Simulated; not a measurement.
# CsI under changes of volume

One of the cells (47.619 Å³/atom); the others are scaled copies at fixed shape and fractional positions:

```
CELL_PARAMETERS angstrom
4.56670 0.00000 0.00000
0.00000 4.56670 0.00000
0.00000 0.00000 4.56670
ATOMIC_POSITIONS crystal
Cs 0.00000 0.00000 0.00000
I 0.50000 0.50000 0.50000
```

| Quantity | Value |
| --- | --- |
| Program | unnamed code |
| Functional | PBE |
| Potentials or basis | all-electron LAPW, scalar-relativistic |
| Cutoff | 98 eV (chosen from the basis error) |
| Basis error allowed | 0.0005 eV/atom |
| k mesh | 6 × 6 × 6 |
| Occupations | fermi-dirac, width 0.05 eV |
| Spin | no spin polarisation |

| volume (Å³/atom) | energy over the lowest point (meV/atom) | pressure (GPa) | gap on the mesh (eV) |
| --- | --- | --- | --- |
| 44.762 | ? | ? | ? |
| 45.714 | 19.42 | 1.4 | 4.03 |
| 46.666 | 12.30 | 1.0 | 3.96 |
| 47.619 | 6.97 | 0.8 | 3.89 |
| 48.571 | 3.26 | 0.5 | 3.82 |
| 49.523 | 0.99 | 0.3 | 3.76 |
| 50.476 | 0.00 | 0.1 | 3.71 |

Question: What does the run at 44.762 Å³/atom give?

Answer: Energy over the lowest point 28.59 meV/atom; pressure 1.7 GPa; gap on the mesh 4.10 eV.

Worked out: A Birch-Murnaghan fit of order 3 (a polynomial in V^(-2/3)) to the other rows has its minimum at 50.80 Å³/atom, just outside them, with B0 = V·E''(V) = 9.9 GPa and B' = 4.9. It gives 28.56 meV/atom at 44.762 Å³/atom, against the run's 28.59, and -dE/dV = 1.7 GPa, against 1.7. A straight line through the other rows of the gap, of slope -3.28 eV per unit of ln V, extrapolates to 4.09 eV, against the run's 4.10.

Energies are extrapolated to zero smearing.

Caveats: spin-orbit coupling is left out, which moves the levels of the heavy elements.

A mesh can miss the band edges.

Timing: 7 timed runs behind this (PBE single point; inputs of 2 atoms) took 3 to 3.3 s of wall time each (median 3 s), on one thread of Intel Xeon 6975P-C (Granite Rapids). Launch command: `dft run input.yaml --threads 1 --pin off --max-ram 2560MiB --backend cpu --events-out ev --progress --plain --runs-dir out`. The hosts were shared, and the program was a development build.
